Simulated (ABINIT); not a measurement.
CaZn:

```
Zn Ca
1.0
     0.00000    3.08872    3.08872
     3.08872    0.00000    3.08872
     3.08872    3.08872    0.00000
Zn Ca
1 1
Direct
  0.50000 0.50000 0.50000
  0.00000 0.00000 0.00000
```

The cell comes from a database or a generator and needn't be the stable form of this composition.

```yaml
Program: ABINIT 10.8.3 (patched build)
Task: single point
Functional: PBE
Potentials_or_basis: JTH PAW PBE v2.0
Cutoff: 599 eV
k_mesh: 8 × 8 × 8
Occupations: fermi-dirac, width 0.05 eV
Spin: no spin polarisation
```

On this cell: pressure -0.3 GPa; largest force zero by symmetry; band gap on the k mesh none (metal or under the smearing width).

The same run follows on a disturbed copy (atoms moved at random, drawn with an rms of 0.05 Å):

```
CELL_PARAMETERS angstrom
0.00000 3.08872 3.08872
3.08872 0.00000 3.08872
3.08872 3.08872 0.00000
ATOMIC_POSITIONS crystal
Zn 0.49681 0.50756 0.50286
Ca 0.00081 0.99072 0.00440
```

Q: What does the disturbed cell give?

A: The energy (extrapolated to zero smearing) moves by +2.3 meV/atom; pressure -0.3 GPa; largest force 0.143 eV/Å; band gap on the k mesh none (metal or under the smearing width).

Forces in eV/Å, atoms in the order of the input:
```
Zn  -0.106  0.038 -0.088
Ca   0.106 -0.038  0.088
```

Of two timed runs behind this (PBE single point; inputs of 2 atoms), the shorter took 34 s of wall time and the longer 4.8 min, on one thread of Arm Neoverse V2. Launch command: `abinit run.abi > log 2>&1`. The hosts were shared with other jobs, which can slow a run.
